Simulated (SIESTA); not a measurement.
**ThSb: relaxation of cell and atoms with AM05**

Crystal: ThSb.

```xyz
2
Lattice="0.0000 3.1590 3.1590 3.1590 0.0000 3.1590 3.1590 3.1590 0.0000" Properties=species:S:1:pos:R:3 pbc="T T T"
Th    0.0000    0.0000    0.0000
Sb    3.1590    3.1590    3.1590
```

```
Program             : SIESTA 5.4.2
Task                : relaxation of cell and atoms
Functional          : AM05
Potentials or basis : PseudoDojo 0.4 standard with unnamed-code NC actinides (PBE and PBEsol files)
Basis               : DZP (energy shift 0.003 Ry; two zetas on semicore shells)
Grid cutoff         : 800 Ry
Energy shift        : 0.003 Ry
k mesh              : 5 × 5 × 5
Occupations         : fermi-dirac, width 0.05 eV
Spin                : no spin polarisation
optimiser           : CG
force tolerance     : 0.01 eV/Å
```

The relaxed volume is 32.88 Å³/atom, the relaxed cell is a = 4.531 Å, b = 4.531 Å, c = 4.531 Å, α = 60.00°, β = 60.00°, γ = 60.00° and the space group after relaxing (to 0.05 Å) is Fm-3m (No. 225). The energy gained by relaxing is 17.1 meV/atom and the ionic steps are 4. The pressure after relaxing is 0.1 GPa and the band gap on the k mesh is none (metal or under the smearing width).

Step by step:
| step | energy change (eV) | largest force (eV/Å) | pressure (GPa) | volume (Å³) |
| --- | --- | --- | --- | --- |
| 1 | 0.0000 | 0.0000 | 3.87 | 63.05 |
| 2 | -0.0329 | 0.0000 | 0.60 | 65.26 |
| 3 | -0.0001 | 0.0000 | -3.46 | 68.90 |
| 4 | -0.0342 | 0.0000 | 0.05 | 65.77 |

Final structure:
```yaml
crystal:
  lattice:
    - [0.00009, 3.20379, 3.20379]
    - [3.20379, 0.00009, 3.20379]
    - [3.20379, 3.20379, 0.00009]
  atoms:
    - { symbol: Th, position: [0.00000, 0.00000, 0.00000] }
    - { symbol: Sb, position: [0.50000, 0.50000, 0.50000] }
```

Levels at points of the mesh, in eV from the Fermi level:
```tsv
k point	band 16	band 17	band 18	band 19	band 20	band 21
(0.00, 0.00, 0.00)	-1.03	-1.03	-1.03	-0.54	-0.54	-0.54
```

It took 4.4 min on 1 thread of Arm Neoverse V1 (shared host), peak memory 0.48 GiB.

Caveat: the potentials were made for another functional, which shifts forces and pressure; short orbitals over semicore shells can move pressures by several GPa; the valence orbitals were made in a potential fitted to the semicore shell under them, which widens gaps by tenths of an eV or more; spin-orbit coupling is left out, which moves the levels of the heavy elements; the basis of atomic orbitals isn't converged, which shifts pressures, moduli and gaps. Zero-point motion and thermal expansion aren't in these numbers.
